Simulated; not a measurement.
Crystal: SiO2.

```xyz
9
Lattice="4.9166 0.0000 0.0000 -2.4583 4.2579 0.0000 0.0000 0.0000 5.4316" Properties=species:S:1:pos:R:3 pbc="T T T"
Si    2.3049    0.0000    3.6211
Si    1.3058    2.2618    0.0000
Si   -1.1524    1.9961    1.8105
O     3.2409    0.6154    2.4561
O     2.7632    2.4989    0.6455
O     1.3708    1.1435    4.2666
O     0.3049    1.7589    1.1650
O     0.7826    3.6424    4.7861
O    -1.0875    3.1144    2.9756
```

The cell comes from a database or a generator and needn't be the stable form of this composition.

```yaml
Program: an electronic-structure code
Task: relaxation of cell and atoms
Functional: BLYP
Dispersion: D3(BJ)
Potentials_or_basis: built-in PAW
Cutoff: "420 eV (not typed: the program's choice for these potentials)"
k_mesh: 6 × 6 × 5
Occupations: fermi-dirac, width 0.05 eV
Spin: no spin polarisation
```

At the start: volume 12.63 Å³/atom.

Problem. How do energy, volume and symmetry change on relaxing?

Solution. It ends after 9 steps and the volume is 12.36 Å³/atom (-2.2 %); space group P3_221 (No. 154, to 0.05 Å).

Step by step:
```
step  energy change (eV)  largest force (eV/Å)  volume (Å³)
   1              0.0000                0.2872       113.71
   2             -0.0098                0.2085       114.20
   3             -0.0195                0.0679       114.60
   4             -0.0309                0.0403       113.79
   5             -0.0482                0.0073       111.79
   6             -0.0495                0.0009       111.55
   7             -0.0400                0.0008       111.55
   8             -0.0416                0.0007       111.24
   9             -0.0402                0.0006       111.24
```

Final structure:
```
CELL_PARAMETERS angstrom
4.87987 0.00000 0.00000
-2.43993 4.22609 0.00000
0.00000 0.00000 5.39409
ATOMIC_POSITIONS crystal
Si 0.46232 0.00000 0.66667
Si 0.53768 0.53768 0.00000
Si 0.00000 0.46232 0.33333
O 0.72053 0.12946 0.44262
O 0.87054 0.59107 0.10929
O 0.40893 0.27947 0.77596
O 0.27947 0.40893 0.22404
O 0.59107 0.87054 0.89071
O 0.12946 0.72053 0.55738
```

Caveat: the plane-wave basis is chosen anew once the cell has moved, so the energies of steps on either side of that aren't comparable; the pressure holds a Pulay correction of +0.8 GPa for the finite cutoff; the PAW data sets come from PBE, with cores solved anew for the run's functional, which leaves a small shift of forces and pressure.

Run time: the BLYP+D3(BJ) cell relaxation behind this (9 atoms in its input) took 43 s (wall time) on 4 threads of Intel Xeon at 2.5 GHz (Skylake/Cascade Lake), with a peak memory of 0.46 GiB. Launch command: `dft run input.yaml --threads 4 --pin off --max-ram 11264MiB --backend cpu --events-out ev --progress --plain --runs-dir out`. The host was shared with other jobs. The program was a development build.
